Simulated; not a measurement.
Runs of the program on MnSe. The structure is cubic, space group Fm-3m (No. 225). Conventional cell: a = 5.469 Å, b = 5.469 Å, c = 5.469 Å, α = 90.00°, β = 90.00°, γ = 90.00°. Se (site symmetry m-3m) has 6 Mn at 2.73 Å as nearest neighbours. Mn (site symmetry m-3m) has 6 Se at 2.73 Å as nearest neighbours. The cell is a database's computed one.

| task | level | cell | cutoff (eV) | pressure (GPa) | moment (μB) |
| --- | --- | --- | --- | --- | --- |
| band structure | PBEsol | as given | 232 | -6.2 | (a) |
| relaxation of cell and atoms | PBEsol | relaxed to 20 GPa | - | 20.0 | (b) |
| relaxation of cell and atoms | PBEsol | relaxed to 5 GPa | - | 5.0 | 3.95 |
| relaxation of cell and atoms | PBEsol | relaxed | - | 0.0 | 4.53 |
| relaxation of cell and atoms | PBEsol | relaxed to 30 GPa | - | 30.0 | 3.23 |
| band structure | r2SCAN | as given | 232 | 0.0 | 4.99 |
| band structure | LDA | as given | 232 | -9.2 | 4.65 |
| relaxation of cell and atoms | PBEsol | relaxed to 10 GPa | - | 10.0 | (c) |

Alike in all rows: potentials or basis all-electron LAPW, scalar-relativistic; spin collinear, ferromagnetic start; k mesh 8 × 8 × 8; smearing fermi-dirac 0.05 eV; basis error allowed 0.001 eV/atom.

Q: Estimate the missing entries.

A: (a) 4.69; (b) 3.46; (c) 3.88.

Caveats: a cell with one magnetic atom can't hold antiferromagnetic order, which such compounds often take.

Wall-clock times with 2 atoms in the input: LDA band structure, 13 s; PBEsol band structure, 13 s; PBEsol cell relaxation (5 runs), 10 to 17 s each; r2SCAN band structure, 26 s. They ran on 2 threads of AMD EPYC 9R45 (Zen 5) or Arm Neoverse V2. This isn't a like-for-like benchmark. The hosts were shared with other jobs. The program was a development build.
